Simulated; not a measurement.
**Run record: FeCl3**

We look at FeCl3: a measured crystal structure (space group R-3), with 8 atoms per cell. Source: COD entry 1535681; the sample's temperature and pressure aren't taken into account, and it need not be the stable phase.

The calculation used DFT, PBE, PAW, plane waves, scalar-relativistic.

Input file:

```yaml
crystal:
  lattice:
    - [3.02800003, 1.74821663, 5.80233]
    - [-3.02800003, 1.74821663, 5.80233]
    - [0.0, -3.49643327, 5.80233]
  atoms:
    - { symbol: Cl, position: [0.56419, 0.92252, 0.27939] }
    - { symbol: Cl, position: [0.92252, 0.27939, 0.56419] }
    - { symbol: Cl, position: [0.27939, 0.56419, 0.92252] }
    - { symbol: Cl, position: [0.43581, 0.07748, 0.72061] }
    - { symbol: Cl, position: [0.07748, 0.72061, 0.43581] }
    - { symbol: Cl, position: [0.72061, 0.43581, 0.07748] }
    - { symbol: Fe, position: [0.66652, 0.66652, 0.66652], spin: 1.6 }
    - { symbol: Fe, position: [0.33348, 0.33348, 0.33348], spin: 1.6 }
magnetization:
  spin_polarized: true
hamiltonian:
  xc: pbe
  pseudopotentials: { kind: paw }
basis:
  ecutwfc: 420
kpoints:
  mp_grid: { grid: [4, 4, 4] }
scf:
  occupations: { method: fermi_dirac, width: 0.05 }
  lower_state_search: "off"
output:
  forces: true
  stress: true
```

Program output, abridged:

```
Pseudopotentials: kind: paw
Pseudopotential: Cl, paw, valence charge 7, recommended cutoff 420 eV (normal), Cl.paw
Pseudopotential: Fe, paw, valence charge 16, recommended cutoff 420 eV (normal), Fe.paw
Functional definition: PBE
Crystal: 8 atoms, lattice volume = 184.291 Å³
Basis set: ecut = 420 eV, 3607 PW (Γ), exchange–correlation on 96×96×96 points (8 copies of the dense FFT grid, shifted against one another)
Bands: 47, of which v1, the nominal top of the filled ones, is band 37 counted from 1 (36 counted from 0)
Symmetry: 6 space group operations
Space group: R-3 (ITA 148), of the structure as read, at distance tolerance 5.7e-5 Å
Magnetic group: BNS 148.17 (UNI 1247), of the structure as read, at distance tolerance 5.7e-5 Å
k-points: 14 of 64
Non-local potential: Cl, projectors of the file, l = 0: 2, l = 1: 2, l = 2: 2
Non-local potential: Fe, projectors of the file, l = 0: 3, l = 1: 2, l = 2: 3, l = 3: 1
Initial density: superposition of atomic densities (chi_scale 0.1, normalization cell, long waves kept (reshape's long-wave potential 0.11 eV rms))
Starting moments: Σ|m| = 3.2 μB on 2 of 8 sites
Initial wavefunctions: pseudopotential atomic-orbital guess
Functional: x = pbe(κ = 0.804, μ = 0.2195149727645171), c = pbe(β = 0.06672455060314922)
SCF iter   1: F=—  HF=-15454.914268 eV  |F-HF|=—  |Δ(HF+E_count)|=         —  Δρ=1.78e-1 (↑8.70e-2 ↓1.78e-1)  dr2=1.75e2  dr2_m=3.84e0  M=0.684 μB ∫|m|=0.984 μB  β_m=0.30  ethr=3.10e-3  ⟨swp⟩=9.0  Hψ=5737  notcnv=0  defer=9
preconditioner: auto → Kerker (q_TF=auto, 2.343 Å⁻¹)  [metal: Δε(μ)=0.011 eV  Ē_g=9.235 eV  σ=0.050 eV  W_gap=0.05  n_scr=46 (ndim 8)  ℏωp=20.8 eV  f_vac=0.065  D(μ)=12.69/eV (n_scr^D=138)]
spin=Collinear: Kerker preconditioning applied to the charge; magnetization (m = ρ↑ − ρ↓) channel mixes plain (no charge-response kernel on spin).
SCF iter   2: F=—  HF=-15450.452749 eV  |F-HF|=—  |Δ(HF+E_count)|=    4.46e0  Δρ=1.07e-1 (↑1.07e-1 ↓8.63e-2)  dr2=4.59e1  dr2_m=2.52e-1  M=2.076 μB ∫|m|=2.316 μB  β_m=0.30  ethr=3.10e-3  ⟨swp⟩=4.5  Hψ=3467  notcnv=0  defer=28
SCF iter   3: F=—  HF=-15443.278067 eV  |F-HF|=—  |Δ(HF+E_count)|=    7.17e0  Δρ=4.12e-2 (↑4.12e-2 ↓3.00e-2)  dr2=4.54e0  dr2_m=6.84e-2  M=2.003 μB ∫|m|=2.385 μB  β_m=0.30  ethr=3.10e-3  ⟨swp⟩=3.5  Hψ=3190  notcnv=0  defer=28
SCF iter   4: F=—  HF=-15445.203509 eV  |F-HF|=—  |Δ(HF+E_count)|=    1.93e0  Δρ=7.95e-2 (↑5.67e-2 ↓7.95e-2)  dr2=3.93e1  dr2_m=2.61e-1  M=1.949 μB ∫|m|=2.199 μB  β_m=0.30  ethr=3.10e-3  ⟨swp⟩=4.0  Hψ=3142  notcnv=0  defer=28
SCF iter   5: F=—  HF=-15442.602749 eV  |F-HF|=—  |Δ(HF+E_count)|=    2.60e0  Δρ=1.65e-2 (↑1.22e-2 ↓1.65e-2)  dr2=1.77e0  dr2_m=2.28e-2  M=2.003 μB ∫|m|=2.384 μB  β_m=1.00  ethr=3.10e-3  ⟨swp⟩=3.1  Hψ=2984  notcnv=0  defer=35
SCF iter   6: F=—  HF=-15442.461445 eV  |F-HF|=—  |Δ(HF+E_count)|=   1.41e-1  Δρ=6.80e-3 (↑6.80e-3 ↓6.44e-3)  dr2=3.16e-1  dr2_m=4.78e-4  M=2.001 μB ∫|m|=2.412 μB  β_m=0.30  ethr=2.39e-3  ⟨swp⟩=2.4  Hψ=1737  notcnv=0  defer=28
SCF iter   7: F=—  HF=-15442.481004 eV  |F-HF|=—  |Δ(HF+E_count)|=   1.96e-2  Δρ=9.79e-3 (↑9.05e-3 ↓9.79e-3)  dr2=7.22e-1  dr2_m=2.41e-3  M=2.000 μB ∫|m|=2.414 μB  β_m=0.30  ethr=4.27e-4  ⟨swp⟩=3.5  Hψ=2278  notcnv=0  defer=29
Mixer restart at iter 7: flushing history
[... 6 iterations left out ...]
SCF iter  14: F=—  HF=-15442.460315 eV  |F-HF|=—  |Δ(HF+E_count)|=   1.84e-3  Δρ=5.00e-4 (↑2.79e-4 ↓5.00e-4)  dr2=2.59e-4  dr2_m=1.71e-4  M=2.001 μB ∫|m|=2.367 μB  β_m=0.57  ethr=8.35e-7  ⟨swp⟩=2.0  Hψ=2357  notcnv=0  defer=28
SCF iter  15: F=—  HF=-15442.461389 eV  |F-HF|=—  |Δ(HF+E_count)|=   1.07e-3  Δρ=2.23e-4 (↑2.18e-4 ↓2.23e-4)  dr2=2.51e-4  dr2_m=3.12e-5  M=2.001 μB ∫|m|=2.376 μB  β_m=0.98  ethr=3.50e-7  ⟨swp⟩=2.0  Hψ=2353  notcnv=0  defer=28
SCF iter  16: F=—  HF=-15442.461477 eV  |F-HF|=—  |Δ(HF+E_count)|=   8.83e-5  Δρ=1.11e-4 (↑1.11e-4 ↓7.25e-5)  dr2=2.56e-5  dr2_m=6.77e-6  M=2.001 μB ∫|m|=2.375 μB  β_m=0.98  ethr=3.39e-7  ⟨swp⟩=2.7  Hψ=2259  notcnv=0  defer=28
SCF iter  17: F=—  HF=-15442.461510 eV  |F-HF|=—  |Δ(HF+E_count)|=   3.33e-5  Δρ=1.40e-4 (↑5.28e-5 ↓1.40e-4)  dr2=2.98e-5  dr2_m=6.33e-6  M=2.001 μB ∫|m|=2.374 μB  β_m=0.91  ethr=3.45e-8  ⟨swp⟩=2.0  Hψ=2353  notcnv=0  defer=28
SCF iter  18: F=—  HF=-15442.461518 eV  |F-HF|=—  |Δ(HF+E_count)|=   7.79e-6  Δρ=5.66e-5 (↑3.88e-5 ↓5.66e-5)  dr2=1.71e-5  dr2_m=2.27e-7  M=2.001 μB ∫|m|=2.372 μB  β_m=0.92  ethr=3.45e-8  ⟨swp⟩=2.0  Hψ=2341  notcnv=0  defer=28
SCF iter  19: F=—  HF=-15442.461517 eV  |F-HF|=—  |Δ(HF+E_count)|=   1.31e-6  Δρ=1.24e-5 (↑8.81e-6 ↓1.24e-5)  dr2=2.61e-7  dr2_m=7.27e-8  M=2.001 μB ∫|m|=2.372 μB  β_m=0.83  ethr=2.32e-8  ⟨swp⟩=2.0  Hψ=1416  notcnv=0  defer=28
SCF iter  20: F=-15442.461517 eV  HF=-15442.461517 eV  |F-HF|=1.07e-8  |Δ(HF+E_count)|=   1.73e-7  Δρ=4.73e-6 (↑4.09e-6 ↓4.73e-6)  dr2=8.95e-8  dr2_m=5.22e-9  M=2.001 μB ∫|m|=2.372 μB  ethr=1.35e-10  ⟨swp⟩=4.0  Hψ=4226  notcnv=0
SCF 1 converged in 20 iterations: F = -15442.461517 eV  dr2 = 8.95e-8
  greatest PAW one-centre occupation: 1.000 electrons in one spin orbital (limit 2), on the Fe atom at site 7 (counted from 0), in its partial waves of l = 1
SCF converged after 20 iterations
Magnetization: 2.0006 μB (38.0003 up, 35.9997 down)
Absolute magnetization: 2.3693 μB (∫|ρ↑−ρ↓|, with the PAW one-centre terms)
Spin contamination: 0.0695 ħ² per cell (⟨S²⟩ above its minimum at these occupations)
Per-site moments (μB) at R_I (Å): [(0.0009, 0.9796), (0.0009, 0.9796), (0.0009, 0.9796), (0.0009, 0.9796), (0.0009, 0.9796), (0.0009, 0.9796), (0.9469, 0.9796), (0.9469, 0.9796)]
Free energy (F): -15442.461517 eV
Harris-Foulkes:  -15442.461517 eV  (|F-HF|=1.07e-8)
Internal energy: -15442.378309 eV  (E = F + TS)
E sigma→0 (E₀):  -15442.419913 eV
Entropy (-TS):   -0.083208 eV (-10.401 meV/atom)
Fermi energy:    4.114375 eV
--- Per-component energies (eV) ---
  E_band       = -994.582169
  E_kinetic    = 1646.204586
  E_local      = -9682.073168  (includes V_loc(G=0)·N_el)
  E_nonlocal   = 612.831419
  E_hartree    = 4012.963192
  E_xc         = -868.746881
  E_vxc        = -1022.675617  (∫ρ·V_xc dr)
  E_paw        = -6685.874048  (= ΣΔE_a)
  E_vpaw       = -574.809429  (= ΣTr[D̂ρ^β])
  E_aug_tail   = 0.002203  (compensation charges beyond the density's cutoff)
  E_ewald      = -4477.685612
  E_smearing   = -0.083208  (= −TS)
  E_closure    = -0.000000  (closes the sum)
  Σ components = -15442.461517   (vs F -15442.461517, Δ=0.00e0)
--- Forces (eV/Å), atoms counted from 1 ---
  atom   1  Cl    -0.34408388    -0.57257271     1.03478632
  atom   2  Cl    -0.32382057     0.58427173     1.03478633
  atom   3  Cl     0.66790445    -0.01169902     1.03478633
  atom   4  Cl     0.34408388     0.57257271    -1.03478632
  atom   5  Cl     0.32382057    -0.58427173    -1.03478633
  atom   6  Cl    -0.66790445     0.01169902    -1.03478633
  atom   7  Fe     0.00000000    -0.00000000     0.02249193
  atom   8  Fe    -0.00000000     0.00000000    -0.02249193
  max |Σ_I F_I| component: 2.22e-16 eV/Å
--- Stress (GPa, compression-positive) ---
       -6.142654       0.000015       0.000000
       -0.000015      -6.142654      -0.000000
       -0.000000      -0.000000      -5.966660
  P = ⅓ Tr σ = -6.0840 GPa (-60.840 kbar)
```

Among 13 converged runs of this cell from various starts and settings, this end is 153 meV/atom above the lowest found (antiferromagnetic, site moments Fe7 3.73, Fe8 -3.73 μB, total 0.00 μB per cell, a gap of 0.64 eV on the k-mesh).

A semilocal functional without U tends to delocalise d and f electrons, and can give a metal where the real compound is an insulator. Gaps of semilocal functionals run low against measured ones.

The run took 13 s on 2 threads of Arm Neoverse V2, on a shared host, peak memory 0.57 GiB.
